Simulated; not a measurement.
The system is Te2Au.

```
Au Te
1.0
     3.59735   -2.20730    0.00000
     3.59735    2.20730    0.00000
    -0.00336    0.00000    5.07030
Au Te
1 2
Direct
  0.00000 0.00000 0.00000
  0.31065 0.31065 0.71167
  0.68935 0.68935 0.28833
```

```yaml
Program: an electronic-structure code
Task: relaxation of cell and atoms
Functional: LDA
Potentials_or_basis: built-in PAW
Cutoff: "420 eV (not typed: the program's choice for these potentials)"
k_mesh: 7 × 7 × 5
Occupations: fermi-dirac, width 0.05 eV
Spin: no spin polarisation
```

At the start: volume 26.84 Å³/atom.

Problem. Where does the relaxation end?

Solution. It ends after 10 steps and the volume is 24.85 Å³/atom (-7.4 %); space group C2/m (No. 12, to 0.05 Å).

Step by step:
```tsv
step	energy change (eV)	largest force (eV/Å)	volume (Å³)
1	0.0000	0.0685	80.52
2	-0.0860	0.3944	73.14
3	-0.1302	0.2409	74.56
4	-0.1446	0.1258	74.57
5	-0.1465	0.1680	74.42
6	-0.1495	0.0215	74.55
7	-0.1500	0.0204	74.47
8	-0.1503	0.0115	74.55
9	-0.1504	0.0005	74.56
10	-0.1489	0.0008	74.56
```

Final structure:
```
CELL_PARAMETERS angstrom
3.57269 -2.05572 -0.00907
3.57269 2.05572 -0.00907
-0.01613 0.00000 5.07630
ATOMIC_POSITIONS crystal
Au 0.00000 0.00000 0.00000
Te 0.33955 0.33955 0.71091
Te 0.66045 0.66045 0.28909
```

Caveat: the plane-wave basis is chosen anew once the cell has moved, so the energies of steps on either side of that aren't comparable; the PAW data sets come from PBE, with cores solved anew for the run's functional, which leaves a small shift of forces and pressure.

Time and hardware: the LDA cell relaxation behind this (3 atoms in its input) took 18 s of wall time on 2 threads of AMD EPYC 9R45 (Zen 5), with a peak memory of 0.52 GiB. Launch command: `dft run input.yaml --threads 2 --pin off --max-ram 5632MiB --backend cpu --events-out ev --progress --plain --runs-dir out`. The host was shared, and the program was a development build.
